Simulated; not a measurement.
## EuMg2Sb2

The computed numbers are results of PBE with spin–orbit coupling (two-component spinors) in a plane-wave PAW code at 420 eV, Γ-centred 8×8×4 mesh, 0.05 eV Gaussian smearing. The datasets are the program's generated set soft_2.

```
CELL_PARAMETERS angstrom
4.72131 0.00000 0.00000
-2.36065 4.08877 0.00000
0.00000 0.00000 7.65982
ATOMIC_POSITIONS crystal
Eu 0.00000 0.00000 0.00000
Mg 0.33333 0.66667 0.63145
Mg 0.66667 0.33333 0.36855
Sb 0.66667 0.33333 0.75053
Sb 0.33333 0.66667 0.24947
```

The chain of runs began from a cell as deposited in COD, expanded in volume.

Magnetic state: ferromagnetic, site spin moments Eu 6.41 μB, along [001] (Cartesian), which lowers the symmetry.

Cell and atoms are those of this level's equilibrium.

The cell has space group P-3m1 (read at 0.01 Å). In it the stress is 0.04, 0.04, -0.04, 0.00, 0.00, 0.00 GPa, so the shape isn't fully relaxed, and the largest force component 0.009 eV/Å. Each change below starts from this cell, without further relaxation. Stress is in GPa, positive in compression, in the order xx, yy, zz, yz, xz, xy; energies are counted from the cell above and are free energies with the smearing's entropy, which match forces and stress in a metal.

Q: What happens when atom 4 (Sb) is moved by 0.02 Å along z?

A: The energy changes by 0.8 meV per cell, and the force on it along the shift is -0.087 eV/Å (−F/u = 4.33 eV/Å²). Stress: 0.03, 0.03, -0.15, 0.00, 0.00, 0.00.
```
atom  Fx (eV/Å)     Fy      Fz
 Eu1      0.000  0.000   0.019
 Mg2      0.000  0.000   0.025
 Mg3      0.000  0.000   0.025
 Sb4      0.000  0.000  -0.087
 Sb5      0.000  0.000   0.017
```

Semilocal functionals without a Hubbard U often give a metal, as here, for f-electron compounds that are insulators. Site moments are of spin, integrated over Gaussian weights of 0.5 Å, which gives about a tenth less on f atoms than spheres do. Only parallel moments were tried, so the real magnetic order may be another.

On the Eu 4f shell the spin moment is 6.82 μB and the orbital moment 0.14 μB, opposed to it, 6.68 μB net (projected on atomic orbitals, along the moments' axis).

Timing: of two timed runs behind this (inputs of 5 atoms), the shorter took 49 s of wall time and the longer 2.8 min, on 4 threads of Intel Xeon Platinum 8488C (Sapphire Rapids). Of these: PBE single point with spin-orbit coupling, 49 s. Launch command: `dft run input.yaml --threads 4 --pin off --max-ram 7168MiB --backend cpu --events-out ev --progress --plain --runs-dir out`. The hosts were shared with other jobs. The program was a development build.
